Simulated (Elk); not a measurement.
# Eigenvalues along a path: InHg, speed of light × 2

```yaml
crystal:
  lattice:
    - [1.79600, 1.03692, 4.35733]
    - [-1.79600, 1.03692, 4.35733]
    - [0.00000, -2.07384, 4.35733]
  atoms:
    - { symbol: In, position: [0.50000, 0.50000, 0.50000] }
    - { symbol: Hg, position: [0.00000, 0.00000, 0.00000] }
```

The cell is entry 2300552 of the Crystallography Open Database, unrelaxed.

Computed with Elk 11.2.3 (with local patches); functional LDA, scalar-relativistic. Settings: a Γ-centred 10×10×10 k mesh, Fermi–Dirac smearing of 0.054 eV, R·Kmax = 7.5, lmax = 8, sphere radii In 2.59, Hg 2.79 bohr, no spin polarisation. Methods: all-electron APW+lo with Dirac cores.

This run: speed of light scaled by 2.

The speed of light is scaled for the sake of the experiment; factors under 1 make relativity stronger than in nature.

Spin–orbit coupling is left out of the bands (the Dirac cores keep it), which matters for the heavy atoms. Elk's basis wasn't converged run by run.

Path points, in fractions of the reciprocal vectors: Γ (0.000, 0.000, 0.000), T (0.500, 0.500, 0.500), H2 (0.796, 0.204, 0.500), H0 (0.500, -0.204, 0.204), L (0.500, 0.000, 0.000), S0 (0.352, -0.352, 0.000), S2 (0.648, 0.000, 0.352), F (0.500, 0.000, 0.500). The distance column jumps between branches of the path. Levels in eV from the Fermi level; bands 7 to 23, counted from the lowest band of the run. The gap is zero.

```
# k(1/Å) point b7 b8 b9 b10 b11 b12 b13 b14 b15 b16 b17 b18 b19 b20 b21 b22 b23
0.000 Γ -15.45 -15.45 -15.45 -15.37 -15.37 -9.45 -8.90 -8.82 -8.82 -8.61 -8.61 -1.22 1.45 6.20 6.20 9.21 10.24
0.144 - -15.44 -15.44 -15.44 -15.36 -15.36 -9.36 -8.89 -8.82 -8.82 -8.62 -8.62 -2.05 2.43 6.27 6.27 9.23 10.18
0.288 - -15.44 -15.44 -15.44 -15.36 -15.36 -9.17 -8.84 -8.84 -8.83 -8.63 -8.63 -3.41 4.23 6.46 6.46 9.25 9.58
0.433 - -15.43 -15.43 -15.43 -15.35 -15.35 -9.06 -8.87 -8.87 -8.65 -8.65 -8.50 -4.71 6.28 6.74 6.74 9.00 9.00
0.577 - -15.43 -15.42 -15.42 -15.35 -15.35 -9.06 -8.89 -8.89 -8.67 -8.67 -7.91 -5.85 7.06 7.06 8.40 8.51 8.51
0.721 T -15.43 -15.42 -15.42 -15.35 -15.35 -9.06 -8.90 -8.90 -8.68 -8.68 -7.41 -6.53 7.23 7.23 8.29 8.29 9.04
0.893 - -15.43 -15.43 -15.41 -15.36 -15.35 -9.03 -8.94 -8.87 -8.75 -8.67 -7.19 -6.41 5.69 5.99 8.49 8.71 10.09
1.066 - -15.44 -15.42 -15.39 -15.37 -15.35 -9.05 -8.96 -8.84 -8.80 -8.66 -6.65 -6.03 3.74 4.10 8.58 9.04 9.92
1.238 - -15.46 -15.41 -15.40 -15.38 -15.33 -9.18 -8.89 -8.89 -8.77 -8.58 -5.88 -5.37 1.92 2.26 7.60 8.32 9.86
1.410 - -15.48 -15.41 -15.41 -15.37 -15.30 -9.25 -8.90 -8.82 -8.79 -8.50 -4.93 -4.42 0.29 0.61 6.23 6.88 10.16
1.583 - -15.49 -15.42 -15.40 -15.37 -15.29 -9.26 -8.87 -8.86 -8.76 -8.49 -3.79 -3.19 -1.10 -0.81 5.02 5.51 9.60
1.755 H2 -15.48 -15.43 -15.38 -15.36 -15.32 -9.21 -8.94 -8.80 -8.73 -8.57 -2.80 -2.14 -1.93 -1.52 4.03 4.32 9.03
2.287 H0 -15.48 -15.43 -15.38 -15.36 -15.32 -9.21 -8.94 -8.80 -8.73 -8.57 -2.80 -2.14 -1.93 -1.52 4.03 4.32 9.03
2.466 - -15.46 -15.44 -15.37 -15.35 -15.34 -9.10 -9.04 -8.77 -8.69 -8.68 -3.50 -2.92 -0.61 0.13 3.26 3.30 8.55
2.645 - -15.46 -15.42 -15.40 -15.33 -15.30 -9.14 -8.98 -8.92 -8.74 -8.53 -4.27 -3.51 1.19 1.90 2.56 2.91 7.95
2.824 - -15.48 -15.43 -15.39 -15.32 -15.28 -9.23 -9.05 -8.88 -8.76 -8.41 -4.78 -3.84 1.95 2.19 3.34 4.38 7.43
3.003 L -15.49 -15.43 -15.38 -15.31 -15.27 -9.27 -9.09 -8.84 -8.78 -8.35 -4.97 -3.95 1.81 2.11 4.92 5.95 6.41
3.176 - -15.49 -15.43 -15.38 -15.33 -15.28 -9.24 -9.07 -8.82 -8.81 -8.39 -5.93 -2.80 1.09 3.09 4.93 5.45 6.21
3.349 - -15.48 -15.42 -15.38 -15.35 -15.30 -9.16 -9.01 -8.88 -8.78 -8.47 -7.04 -1.25 0.62 3.98 4.57 5.04 6.87
3.522 - -15.47 -15.41 -15.40 -15.38 -15.34 -9.09 -9.00 -8.87 -8.73 -8.59 -7.92 -0.68 1.48 2.96 5.30 6.04 7.72
3.695 - -15.46 -15.42 -15.42 -15.38 -15.36 -9.21 -8.92 -8.75 -8.72 -8.66 -8.51 -0.91 2.08 3.43 5.67 7.70 8.29
3.868 - -15.45 -15.44 -15.44 -15.37 -15.36 -9.37 -8.86 -8.80 -8.79 -8.65 -8.62 -1.13 1.61 5.28 6.04 8.73 9.49
4.041 Γ -15.45 -15.45 -15.45 -15.37 -15.37 -9.45 -8.90 -8.82 -8.82 -8.61 -8.61 -1.22 1.45 6.20 6.20 9.21 10.24
4.217 - -15.45 -15.44 -15.44 -15.37 -15.36 -9.37 -8.84 -8.84 -8.77 -8.65 -8.62 -1.03 1.51 5.33 5.86 8.73 9.41
4.393 - -15.46 -15.43 -15.41 -15.38 -15.36 -9.21 -8.89 -8.77 -8.76 -8.65 -8.45 -0.50 1.68 3.71 4.82 7.70 7.71
4.569 - -15.46 -15.42 -15.40 -15.40 -15.33 -9.05 -8.99 -8.85 -8.74 -8.68 -7.82 0.22 1.53 2.58 3.54 5.95 5.98
4.745 - -15.45 -15.41 -15.41 -15.38 -15.31 -9.08 -8.92 -8.89 -8.81 -8.63 -6.89 0.25 0.60 2.84 2.98 4.33 4.43
4.921 - -15.45 -15.43 -15.40 -15.36 -15.30 -9.11 -8.94 -8.87 -8.80 -8.60 -5.70 -0.99 -0.11 2.65 3.19 3.69 3.87
5.097 - -15.44 -15.44 -15.37 -15.35 -15.32 -9.06 -9.06 -8.79 -8.72 -8.65 -4.29 -1.95 -1.14 1.32 2.29 4.99 5.06
5.273 S0 -15.47 -15.43 -15.37 -15.34 -15.34 -9.19 -8.95 -8.80 -8.67 -8.64 -2.96 -2.38 -2.09 0.15 1.69 6.55 6.56
5.767 S2 -15.47 -15.43 -15.37 -15.34 -15.34 -9.19 -8.95 -8.80 -8.67 -8.64 -2.96 -2.38 -2.09 0.15 1.69 6.55 6.56
5.896 - -15.49 -15.43 -15.41 -15.33 -15.31 -9.28 -8.90 -8.85 -8.61 -8.56 -3.08 -2.66 -1.37 -0.56 1.45 7.75 7.78
6.025 - -15.50 -15.44 -15.42 -15.32 -15.28 -9.36 -8.99 -8.75 -8.59 -8.45 -3.30 -3.09 -1.09 -0.30 1.47 8.75 8.91
6.155 - -15.52 -15.45 -15.41 -15.32 -15.27 -9.41 -9.05 -8.68 -8.57 -8.37 -3.42 -3.36 -1.43 0.28 1.95 7.44 8.92
6.284 F -15.53 -15.46 -15.41 -15.32 -15.26 -9.43 -9.07 -8.65 -8.57 -8.34 -3.46 -3.46 -1.55 0.40 2.36 6.77 8.88
```

The Elk run behind this (2 atoms in its input) took 41 s (wall time) on one thread of Arm Neoverse V2. Launch command: `OMP_NUM_THREADS=1 elk`. The host was shared, so the time is rough.
